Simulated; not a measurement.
## TlF: axial (c/a) deformation path

Computed with an electronic-structure code, DFT PBEsol, scalar-relativistic, plane waves, PAW. The runs took a 420 eV cutoff, a Γ-centred 10×10×10 mesh and Gaussian smearing (0.05 eV). Spin–orbit coupling is left out, which matters for the heavy elements here. No spin polarisation. Energies are free energies at this smearing, counted from the undisturbed cell; pressure is positive in compression.

Zero of the scan (as given, not relaxed at this level; it stands at 0.7 GPa, and it needn't be the usual structure):

```
Tl F
1.0
     0.00000    2.74750    3.04000
     2.59000    0.00000    3.04000
     2.59000    2.74750    0.00000
Tl F
1 1
Cartesian
  0.0000 0.0000 0.0000
  2.5900 2.7475 3.0400
```

At fixed volume and fractional coordinates, lengths along (0.000, 0.000, 1.000) are scaled against those across it; ρ is that ratio over its starting value.

```
    ρ  ΔE (meV/atom) pressure (GPa) gap on the mesh (eV)
0.800              ?             0.0                  1.85
0.850          -26.1            -0.6                  1.90
0.920          -22.9               ?                     ?
0.960          -13.6             0.0                  1.86
1.000            0.0             0.7                  1.81
1.050           22.7             1.8                  1.74
1.100           51.6             3.2                  1.67
1.200          130.2             6.7                  1.52
1.300          239.7            10.8                  1.29
```

Problem. Give the withheld values.

Solution. ΔE (meV/atom) at ρ = 0.800: -12.6; pressure (GPa) at ρ = 0.920: -0.5; gap on the mesh (eV) at ρ = 0.920: 1.89.

Run times: 9 of the runs behind this (PBEsol single point; inputs of 2 atoms) took 3.4 to 5 s of wall time each (median 4.3 s), on one thread (processor not recorded). Launch command: `dft run input.yaml --threads 1 --pin off --max-ram 1228MiB --backend cpu --events-out ev --progress --plain --runs-dir out`. The program was a development build.
